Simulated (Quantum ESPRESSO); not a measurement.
IrRu: Wannier functions under several settings

```
CELL_PARAMETERS angstrom
1.34814 0.77835 4.42578
-1.34814 0.77835 4.42578
0.00000 -1.55670 4.42578
ATOMIC_POSITIONS crystal
Ir 0.00000 0.00000 0.00000
Ru 0.50000 0.50000 0.50000
```

The cell comes from a database or a generator and needn't be the stable form of this composition.

All runs used Quantum ESPRESSO 7.5; potentials GBRV 1.5 PBEsol; k mesh 9 × 9 × 9; given cell; no spin polarisation; cutoff 612 eV; occupations fermi-dirac, width 0.05 eV.

```csv
level,start,Wannier mesh,spread a function (Å²),RMS miss of the bands (meV)
PBEsol,atomic projections with disentanglement,7 × 7 × 7,1.65,50
PBEsol,"atomic projections with disentanglement, not minimised",7 × 7 × 7,?,?
PBEsol,SCDM with an erfc weight,7 × 7 × 7,2.53,46
```

Task: What stands in the row left open?

Result: Spread a function 1.85 Å²; RMS miss of the bands 56 meV.

Caveats: the Wannier minimisation didn't converge (some runs).

Run times: 3 timed runs behind this (inputs of 2 atoms) needed 9 to 11 min of wall time each, on one thread of Intel Xeon Platinum 8488C (Sapphire Rapids). The hosts were shared, so the times are rough.
